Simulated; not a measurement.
Runs of the program on SnPt3. It takes space group Pm-3m (No. 221, cubic). Conventional cell: a = 4.000 Å, b = 4.000 Å, c = 4.000 Å, α = 90.00°, β = 90.00°, γ = 90.00°. Pt (site symmetry 4/mmm) has 8 Pt at 2.83 Å and 4 Sn at 2.83 Å as nearest neighbours. Sn (site symmetry m-3m) has 12 Pt at 2.83 Å as nearest neighbours.

```csv
task,level,spin,k mesh,cutoff (eV),points for each segment of the path,atoms under strain,gap on the mesh (eV),pressure (GPa),V0 of scaled cells (Å³/atom),B0 (GPa)
band structure,PBEsol,"SOC, no magnetisation",7 × 7 × 7,420,14,-,none,0.9,-,-
elastic constants,PBEsol,off,6 × 6 × 6,420,-,clamped,none,1.2,-,-
phonons,PBEsol,off,6 × 6 × 6,420,-,-,none,-,-,-
equation of state,r2SCAN,off,7 × 7 × 7,500,-,-,-,-,(a),221
equation of state,LDA,off,7 × 7 × 7,420,-,-,-,-,(b),245
```

Alike in all rows: potentials or basis built-in PAW; cell as given; smearing fermi-dirac 0.05 eV.

Task: Fill in the values left out.

Result: (a) 16.30; (b) 15.76.

Caveats: the PAW data sets come from PBE, with cores solved anew for the run's functional, which leaves a small shift of forces and pressure (some runs); elastic constants of metals need much finer meshes, so these are rough (some runs); the PAW data sets were made with another functional, which shifts forces and pressure a little (some runs).

A k mesh can miss the band edges, and rows without SOC leave out spin-orbit coupling on Pt, Sn.

A gap of «none» marks a metal or a gap under the smearing width.

Wall-clock times: LDA equation of state (4 atoms), 14 s; PBEsol elastic-constant run (4 atoms), 18 s; r2SCAN equation of state (4 atoms), 36 s; PBEsol phonon run, 48 s; PBEsol band structure with spin-orbit coupling (4 atoms), 63 s. They ran on 2 threads of Arm Neoverse V1. The times give a sense of scale, and aren't a controlled comparison. The hosts were shared, so the times are rough. The program was a development build.
